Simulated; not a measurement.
## BeTe: settings compared

The command:

```bash
dft run input.yaml --threads 1 --pin off --max-ram 2560MiB --backend cpu --events-out ev --progress --plain --runs-dir out
```

The input file (plane waves):

```yaml
crystal:
  lattice:
    - [0.0, 2.750595, 2.750595]
    - [2.750595, 0.0, 2.750595]
    - [2.750595, 2.750595, 0.0]
  atoms:
    - { symbol: Be, position: [0.0, 0.0, 0.0] }
    - { symbol: Te, position: [0.25, 0.25, 0.25] }
  symmetry: { tolerance: 0.0003 }
kpoints:
  mp_grid: { grid: [6, 6, 6], shift: [0, 0, 0] }
magnetization:
  spin_polarized: false
scf:
  occupations: { method: cold, width: 0.0163 }
hamiltonian:
  pseudopotentials: { kind: paw }
  xc: r2scan
basis:
  ecutwfc: 500
output:
  forces: true
  stress: true
  eigenvalues: true
  write_density: true
  write_potential: true
  elf: true
  volumetric_format: npy
```

Origin of the cell: a database entry, scaled a little.

Output of this run (shortened):

```
SCF iter   1: F=—  HF=-7088.983513 eV  Δρ=3.65e-3  dr2=8.22e-3  dr2_τ=2.11e-2
SCF iter   2: F=—  HF=-7089.020504 eV  S|Δr|=    0.00e0  Δρ=1.79e-3  dr2=9.85e-4  dr2_τ=2.81e-5
SCF iter   3: F=—  HF=-7089.021124 eV  S|Δr|=    0.00e0  Δρ=5.56e-4  dr2=7.80e-5  dr2_τ=2.71e-6
SCF iter   4: F=—  HF=-7089.021175 eV  S|Δr|=    0.00e0  Δρ=1.25e-4  dr2=3.87e-6  dr2_τ=8.77e-8
SCF iter   5: F=—  HF=-7089.021177 eV  S|Δr|=    0.00e0  Δρ=2.63e-5  dr2=1.38e-7  dr2_τ=3.71e-9
SCF iter   6: F=-7089.021177 eV  HF=-7089.021177 eV  S|Δr|=    0.00e0  Δρ=3.09e-6  dr2=3.46e-9  dr2_τ=3.82e-11
SCF 1 converged in 6 iterations: F = -7089.021177 eV  dr2 = 3.46e-9
SCF converged after 6 iterations
Stability not checked: this state was not tested for a lower state beside it, because cold or Methfessel-Paxton smearing, or corrected tetrahedra, fill the levels in a way that the test cannot read (fill_not_monotonic; […]
Free energy (F): -7089.021177 eV
Harris-Foulkes:  -7089.021177 eV  (|F-HF|=3.70e-9)
Internal energy: -7089.021177 eV  (E = F + TS)
E sigma→0 (E₀):  -7089.021177 eV
Fermi energy:    9.337638 eV
--- Per-component energies (eV) ---
  E_band       = -266.296746
  E_kinetic    = 201.612035
  E_local      = -1309.569184  (includes V_loc(G=0)·N_el)
  E_nonlocal   = -305.208611
  E_hartree    = 833.955492
  E_xc         = -134.481640
  E_vxc        = -134.275026  (∫ρ·V_xc dr)
  E_paw        = -4748.286244  (= ΣΔE_a)
  E_vpaw       = -394.352858  (= ΣTr[D̂ρ^β])
  E_aug_tail   = -0.000037  (compensation charges beyond the density's cutoff)
  E_vtau       = 7.587401  (kinetic-family band-sum trace: ∫τ·v_τ [+ j·A + Jᵃ·Aᵃ] dr)
  E_ewald      = -1627.315816
  E_core_change = 0.272828  (= ΣΔE_core)
  E_smearing   = -0.000000  (= −TS)
  Σ components = -7089.021177   (vs F -7089.021177, Δ=0.00e0)
--- Forces (eV/Å), atoms counted from 1 ---
  atom   1  Be     0.000000     0.000000    -0.000000
  atom   2  Te     0.000000     0.000000     0.000000
  max |Σ_I F_I| component: 3.22e-16 eV/Å
--- Stress (GPa, compression-positive) ---
        5.915111       0.000000      -0.000000
        0.000000       5.915111       0.000000
       -0.000000       0.000000       5.915111
  P = ⅓ Tr σ = 5.9151 GPa (59.151 kbar)
```

The same input was run again with these changes:

1. `magnetization` { spin_polarized: false } → { spin_polarized: true } (starts: ferro); `crystal.symmetry` { tolerance: 0.0003 } → { detect: false }; typed moments: Be1 2, Te2 2
2. `scf.mixing.algorithm` default → broyden; `scf.mixing.beta` default → 0.9; `scf.mixing.ndim` default → 4; `scf.n_extra_bands` default → 16
3. `scf.algorithm` default → density_mixing
4. `hamiltonian.hubbard` default → { sites: [{ species: Te, l: p, u_eff: 40.0 }] }; `scf.max_iter` default → 60

```json
{"run": "base", "end": "converged", "SCF iterations": "6", "P (GPa)": "5.92", "max force component (eV/Å)": "0.000", "gap on mesh (eV)": "2.16", "moment (μB)": "–", "ΔE(σ→0) (meV/atom)": "0"}
{"run": "1", "end": "converged", "SCF iterations": "17", "P (GPa)": "5.92", "max force component (eV/Å)": "0.000", "gap on mesh (eV)": "2.16", "moment (μB)": "0.00", "ΔE(σ→0) (meV/atom)": "0.00"}
{"run": "2", "end": "converged", "SCF iterations": "5", "P (GPa)": "5.92", "max force component (eV/Å)": "0.000", "gap on mesh (eV)": "2.16", "moment (μB)": "–", "ΔE(σ→0) (meV/atom)": "0.00"}
{"run": "3", "end": "converged", "SCF iterations": "6", "P (GPa)": "5.92", "max force component (eV/Å)": "0.000", "gap on mesh (eV)": "2.16", "moment (μB)": "–", "ΔE(σ→0) (meV/atom)": "0.00"}
{"run": "4", "end": "converged", "SCF iterations": "7", "P (GPa)": "8.14", "max force component (eV/Å)": "0.000", "gap on mesh (eV)": "11.19", "moment (μB)": "–", "ΔE(σ→0) (meV/atom)": "–"}
```

Energies are compared only where functional, datasets, charge and starting cell are the same.

Not properties of the system: run 4 (an enormous U).

Caveats of the base run: no spin-orbit coupling, though heavy elements are present.

Run 1: a starting moment was lost.

The base run ran for 1.9 s of wall time on 1 CPU thread(s) of a shared host, from the program's own first density.
